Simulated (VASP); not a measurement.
# LiScS2 (R-3m) in VASP: single point with PBE

Aim: the single point of LiScS2 with PBE.

Everything below comes from runs of VASP 6.6.1. Logs are shortened: lines on timing, memory, paths and dates and some standing lists are left out, and cuts for length are marked.

## (1) The cell of the first run

It takes space group R-3m (No. 166, trigonal). The conventional cell has a = 3.405 Å, b = 3.405 Å, c = 19.406 Å, α = 90.00°, β = 90.00°, γ = 120.00°. Within 3.8 Å of Li (site symmetry -3m) lie 6 S at 2.79 Å and 6 Li at 3.40 Å and 6 Sc at 3.78 Å. Within 3.1 Å of Sc (site symmetry -3m) lie 6 S at 2.33 Å. S (site symmetry 3m) has 3 Sc at 2.33 Å and 3 Li at 2.79 Å and 3 S at 3.18 Å within 3.2 Å.

## (2) Single point, PBE (K replaced by Li, lengths x 0.923, strained)

INCAR reads:

```
SYSTEM = LiScS2
ALGO = Fast ; EDIFF = 1E-6
ENCUT = 520 ; GGA = PE
ISIF = 2 ; ISMEAR = 0
LASPH = .TRUE. ; LCHARG = .TRUE.
LELF = .TRUE. ; LREAL = .FALSE.
LVHAR = .TRUE. ; LWAVE = .FALSE.
NBANDS = 21 ; NELM = 100
PREC = Accurate ; SIGMA = 0.1
```

KPOINTS reads:

```
k-points
0
G
  6 6 6
  0 0 0
```

POSCAR reads:

```
LiScS2
1.0
    1.7023596434      0.9828577983      6.4685440628
   -1.7023596434      0.9828577983      6.4685440628
    0.0000000000     -1.9657155968      6.4685440628
Li Sc S
1 1 2
Direct
    0.0000000000      0.0000000000      0.0000000000
    0.5000000000      0.5000000000      0.5000000000
    0.2311300000      0.2311300000      0.2311300000
    0.7688700000      0.7688700000      0.7688700000
```

Potentials or basis: VASP PAW PBE potentials, release 64 (Li_sv, Sc_sv, S).

Launch:

```sh
$ cat potpaw_PBE.64/Li_sv/POTCAR potpaw_PBE.64/Sc_sv/POTCAR potpaw_PBE.64/S/POTCAR > POTCAR
$ mpirun -np 1 vasp_std > vasp.out
```

OUTCAR:

```text
SYSTEM = LiScS2
   EDIFF = 1E-6
   ENCUT = 520
   GGA = PE
   ISIF = 2
   ISMEAR = 0
   LASPH = .TRUE.
   LREAL = .FALSE.
   NELM = 100
   PREC = Accurate

 ion  position               nearest neighbor table
   1  0.000  0.000  0.000-
   2  0.500  0.500  0.500-   3 2.33   3 2.33   4 2.33   4 2.33   3 2.33   4 2.33
   3  0.231  0.231  0.231-   2 2.33   2 2.33   2 2.33
   4  0.769  0.769  0.769-   2 2.33   2 2.33   2 2.33

  LATTYP: Found a trigonal (rhomboedric) cell.
 ALAT       =     6.7606286764
 COS(alpha) =     0.8731885526

  Lattice vectors:

 A1 = (   1.7023596434,   0.9828577983,   6.4685440628)
 A2 = (  -1.7023596434,   0.9828577983,   6.4685440628)
 A3 = (   0.0000000000,  -1.9657155968,   6.4685440628)

Analysis of symmetry for initial positions (statically):
=====================================================================
 Subroutine PRICEL returns:
 Original cell was already a primitive cell.

 Routine SETGRP: Setting up the symmetry group for a
 trigonal (rhombohedral) supercell.

 Subroutine GETGRP returns: Found 12 space group operations
 (whereof 12 operations were pure point group operations)
 out of a pool of 12 trial point group operations.

The static configuration has the point symmetry D_3d.

Analysis of symmetry for dynamics (positions and initial velocities):
=====================================================================
 Subroutine PRICEL returns:
 Original cell was already a primitive cell.

 Routine SETGRP: Setting up the symmetry group for a
 trigonal (rhombohedral) supercell.

 Subroutine GETGRP returns: Found 12 space group operations
 (whereof 12 operations were pure point group operations)
 out of a pool of 12 trial point group operations.

The dynamic configuration has the point symmetry D_3d.

 Subroutine INISYM returns: Found 12 space group operations
 (whereof 12 operations are pure point group operations),
 and found     1 'primitive' translations

----------------------------------------------------------------------------------------

                                     Primitive cell

  volume of cell :      64.9381

  direct lattice vectors                    reciprocal lattice vectors
     1.702359643  0.982857798  6.468544063     0.293709970  0.169573530  0.051531431
    -1.702359643  0.982857798  6.468544063    -0.293709970  0.169573530  0.051531431
     0.000000000 -1.965715597  6.468544063     0.000000000 -0.339147061  0.051531431

  length of vectors
     6.760628676  6.760628676  6.760628676     0.343039673  0.343039673  0.343039673

  position of ions in fractional coordinates (direct lattice)
     0.000000000  0.000000000  0.000000000
     0.500000000  0.500000000  0.500000000
     0.231130000  0.231130000  0.231130000
     0.768870000  0.768870000  0.768870000

  ion indices of the primitive-cell ions
   primitive index   ion index
                 1           1
                 2           2
                 3           3
                 4           4

----------------------------------------------------------------------------------------

 KPOINTS: k-points

Automatic generation of k-mesh.
 Grid dimensions read from file:
 generate k-points for:    6    6    6

 Generating k-lattice:

  Cartesian coordinates                     Fractional coordinates (reciprocal lattice)
     0.048951662  0.028262255  0.008588572     0.166666667 -0.000000000  0.000000000
    -0.048951662  0.028262255  0.008588572    -0.000000000  0.166666667  0.000000000
     0.000000000 -0.056524510  0.008588572     0.000000000  0.000000000  0.166666667

  Length of vectors
     0.057173279  0.057173279  0.057173279

  Shift w.r.t. Gamma in fractional coordinates (k-lattice)
     0.000000000  0.000000000  0.000000000

 Subroutine IBZKPT returns following result:
 ===========================================

 Found     32 irreducible k-points:

 Following reciprocal coordinates:
            Coordinates               Weight
  0.000000  0.000000  0.000000      1.000000
  0.166667  0.000000  0.000000      6.000000
  0.333333  0.000000  0.000000      6.000000
  0.500000  0.000000  0.000000      3.000000
  0.166667  0.166667  0.000000      6.000000
  0.333333  0.166667  0.000000     12.000000
[... 16 lines left out ...]
  0.500000  0.500000  0.166667      6.000000
 -0.333333  0.500000  0.166667     12.000000
 [... further k-points ...]
   k-points           NKPTS =     32   k-points in BZ     NKDIM =     32   number of bands    NBANDS=     21
   number of dos      NEDOS =    301   number of ions     NIONS =      4
   total plane-waves  NPLWV = 125000
   dimension x,y,z NGX =    50 NGY =   50 NGZ =   50
   dimension x,y,z NGXF=   100 NGYF=  100 NGZF=  100
   ions per type =               1   1   2
   NGX,Y,Z   is equivalent  to a cutoff of  12.30, 12.30, 12.30 a.u.
   NGXF,Y,Z  is equivalent  to a cutoff of  24.59, 24.59, 24.59 a.u.
 SYSTEM =  LiScS2
   PREC   = accura    normal or accurate (medium, high low for compatibility)
   ISTART =      0    job   : 0-new  1-cont  2-samecut
   ICHARG =      2    charge: 1-file 2-atom 10-const
   ISPIN  =      1    spin polarized calculation?
   LNONCOLLINEAR =      F non collinear calculations
   LSORBIT =      F    spin-orbit coupling
   LASPH  =      T    aspherical Exc in radial PAW
   ENCUT  =  520.0 eV  38.22 Ry    6.18 a.u.  12.57 12.57 12.57*2*pi/ulx,y,z
   NELM   =    100;   NELMIN=  2; NELMDL= -5     # of ELM steps
   EDIFF  = 0.1E-05   stopping-criterion for ELM
   LREAL  =      F    real-space projection
   EDIFFG = 0.1E-04   stopping-criterion for IOM
   NSW    =      0    number of steps for IOM
   IBRION =     -1    ionic relax: 0-MD 1-quasi-New 2-CG
   NFREE  =      0    steps in history (QN), initial steepest desc. (CG)
   ISIF   =      2    stress and relaxation
   ISYM   =      2    0-nonsym 1-usesym 2-fastsym
   POTIM  = 0.5000    time-step for ionic-motion
   TEBEG  =    0.0;   TEEND  =   0.0 temperature during run
   PSTRESS=    0.0 pullay stress
   NELECT =      26.0000    total number of electrons
   NUPDOWN=      -1.0000    fix difference up-down
   EMIN   =  10.00;   EMAX   =-10.00  energy-range for DOS
   EFERMI =   0.00;   METHOD = LEGACY
   ISMEAR =     0;   SIGMA  =   0.10  broadening in eV -4-tet -1-fermi 0-gaus
   EFERMI_NEDOS =   21; number of points for ismear=-14 and -15
   IALGO  =     68    algorithm
   IMIX   =      4    mixing-type and parameters
     AMIX     =   0.40;   BMIX     =  1.00
     AMIX_MAG =   1.60;   BMIX_MAG =  1.00
  volume/ion in A,a.u.               =      16.23       109.56
  Fermi-wavevector in a.u.,A,eV,Ry     =   1.206607  2.280158 19.808744  1.455902
  Thomas-Fermi vector in A             =   2.342270
   LORBIT       =      0    0 simple, 1 ext, 2 COOP (PROOUT), +10 PAW based schemes
   GGA     = PE    functional components
   LHFCALC =     F    Hartree Fock is set to
   AEXX    =    0.0000 exact exchange contribution
   IVDW    =     0    specifies the selected vdW correction
   LEPSILON=     F    determine dielectric tensor
   LRPA    =     F    only Hartree local field effects (RPA)
 non-spin polarized calculation
 RMM-DIIS sequential band-by-band and
 Gauss-broadening in eV      SIGMA  =   0.10
  energy-cutoff  :      520.00
  volume of cell :       64.94
 maximum number of plane-waves:      1760
   NGX = 25   NGY = 25   NGZ = 25

 number of electron      25.9999997 magnetization

 Free energy of the ion-electron system (eV)
  ---------------------------------------------------
  ext. energy  EPLUGINS =         0.00000000
  ---------------------------------------------------
  free energy    TOTEN  =       -21.52084093 eV

  energy without entropy =      -21.52084093  energy(sigma->0) =      -21.52084093

 E-fermi :   5.5694     XC(G=0):  -9.9185

 val. band max:        5.0403388039   @ k =   0.0000   0.0000   0.0000
 cond. band min:       6.3040562975   @ k =   0.5000   0.5000   0.0000
 fundamental gap:      1.2637174937
 Fermi energy:         5.5693945686

 k-point     1 :       0.0000    0.0000    0.0000
  band No.  band energies     occupation
      1     -43.1762      2.00000
      2     -41.4868      2.00000
      3     -22.0253      2.00000
      4     -21.8532      2.00000
      5     -21.8532      2.00000
      6      -8.8057      2.00000
[... 13 lines left out ...]
     20      11.0607      0.00000
     21      13.9079      0.00000

 k-point     2 :       0.1667    0.0000    0.0000
  band No.  band energies     occupation
      1     -43.1674      2.00000
      2     -41.4860      2.00000
      3     -22.0031      2.00000
      4     -21.9505      2.00000
      5     -21.8726      2.00000
      6      -8.4267      2.00000
[... 13 lines left out ...]
     20      12.2727      0.00000
     21      14.0062      0.00000

 k-point     3 :       0.3333    0.0000    0.0000
  band No.  band energies     occupation
      1     -43.1496      2.00000
      2     -41.4844      2.00000
      3     -22.1403      2.00000
      4     -21.9558      2.00000
      5     -21.9111      2.00000
      6      -7.6006      2.00000
[... 13 lines left out ...]
     20      11.4718      0.00000
     21      12.6320      0.00000

 k-point     4 :       0.5000    0.0000    0.0000
  band No.  band energies     occupation
      1     -43.1408      2.00000
      2     -41.4836      2.00000
      3     -22.2312      2.00000
      4     -21.9326      2.00000
      5     -21.9302      2.00000
      6      -7.2824      2.00000
[... 13 lines left out ...]
     20      11.3820      0.00000
     21      11.7869      0.00000

 k-point     5 :       0.1667    0.1667    0.0000
  band No.  band energies     occupation
      1     -43.1674      2.00000
      2     -41.4860      2.00000
      3     -22.0031      2.00000
      4     -21.9505      2.00000
      5     -21.8726      2.00000
      6      -8.4212      2.00000
[... 13 lines left out ...]
     20      12.3739      0.00000
     21      13.8416      0.00000
[... 382 lines left out ...]
     20      11.6242      0.00000
     21      13.5444      0.00000

 k-point    22 :      -0.1667    0.3333    0.1667
  band No.  band energies     occupation
      1     -43.1408      2.00000
      2     -41.4835      2.00000
      3     -22.1812      2.00000
      4     -21.9830      2.00000
      5     -21.9327      2.00000
      6      -7.1443      2.00000
[... 13 lines left out ...]
     20      11.7437      0.00000
     21      12.6063      0.00000

 k-point    23 :       0.5000    0.5000    0.1667
  band No.  band energies     occupation
      1     -43.1496      2.00000
      2     -41.4844      2.00000
      3     -22.1403      2.00000
      4     -21.9558      2.00000
      5     -21.9111      2.00000
      6      -7.5456      2.00000
[... 13 lines left out ...]
     20      11.2701      0.00000
     21      13.2163      0.00000

 k-point    24 :      -0.3333    0.5000    0.1667
  band No.  band energies     occupation
      1     -43.1408      2.00000
      2     -41.4836      2.00000
      3     -22.1812      2.00000
      4     -21.9830      2.00000
      5     -21.9327      2.00000
      6      -7.1308      2.00000
[... 13 lines left out ...]
     20      11.4975      0.00000
     21      13.2090      0.00000

 [... further k-points ...]
[... 5 lines left out ...]
  --------------------------------------------------------------------------------------
  -------------------------------------------------------------------------------------
  Total       12.9502540     12.9502540      7.4785631     -0.0000000     -0.0000000      0.0000000
  in kB      319.5133986    319.5133986    184.5138424     -0.0000000     -0.0000000      0.0000000
  external PRESSURE =     274.5135465 kB  Pullay stress =       0.0000000 kB

 VOLUME and BASIS-vectors are now :
 -----------------------------------------------------------------------------
  energy-cutoff  :      520.00
  volume of cell :       64.94
      direct lattice vectors                 reciprocal lattice vectors
     1.702359643  0.982857798  6.468544063     0.293709970  0.169573530  0.051531431
    -1.702359643  0.982857798  6.468544063    -0.293709970  0.169573530  0.051531431
     0.000000000 -1.965715597  6.468544063     0.000000000 -0.339147061  0.051531431

 POSITION                                       TOTAL-FORCE (eV/Angst)
 -----------------------------------------------------------------------------------
      0.00000      0.00000      0.00000         0.000000      0.000000      0.000000
      0.00000     -0.00000      9.70282        -0.000000      0.000000      0.000000
      0.00000     -0.00000      4.48522         0.000000     -0.000000      4.736302
      0.00000     -0.00000     14.92041         0.000000      0.000000     -4.736302
 -----------------------------------------------------------------------------------
    total drift:                                0.000000      0.000000     -0.000000

  FREE ENERGIE OF THE ION-ELECTRON SYSTEM (eV)
  ---------------------------------------------------
  free  energy   TOTEN  =       -21.5208409348 eV

  energy  without entropy=      -21.5208409348  energy(sigma->0) =      -21.52084093
```

It took 7.2 min on 1 thread of Intel Xeon Platinum 8259CL at 2.50GHz (Skylake/Cascade Lake), shared host; peak memory 0.37 GiB.

What came out:

```
Free energy            : -21.5208 eV
Largest force          : 4.736 eV/Å
Band gap on the k mesh : 1.26 eV (least direct gap 2.29 eV)
```

Forces in eV/Å, atoms in the order of the input:
```
Li   0.000  0.000  0.000
Sc   0.000  0.000  0.000
S    0.000  0.000  4.736
S    0.000  0.000 -4.736
```

Levels at points of the mesh, in eV from the valence-band top:
```tsv
k point	band 10	band 11	band 12	band 13	band 14	band 15	band 16	band 17
(0.00, 0.00, 0.00)	-2.95	-1.31	0.00	0.00	2.29	2.29	2.34	4.99
(0.50, 0.00, 0.00)	-3.37	-2.66	-2.24	-1.47	1.65	4.00	4.11	4.74
(0.50, 0.50, 0.00)	-2.67	-2.60	-2.19	-1.58	1.26	3.77	4.03	4.28
(0.50, 0.50, 0.50)	-2.94	-2.59	-0.02	-0.02	2.29	2.29	3.49	4.93
```

Caveat: the cell differs from its parent crystal (K replaced by Li, lengths x 0.923, strained); the cutoff is under 1.25 times the usual one of these potentials, so pressure, stress and relaxed cells hold a basis-set (Pulay) error; forces of over 1 eV/Å act on the atoms, so gaps and moduli don't describe the material at rest.
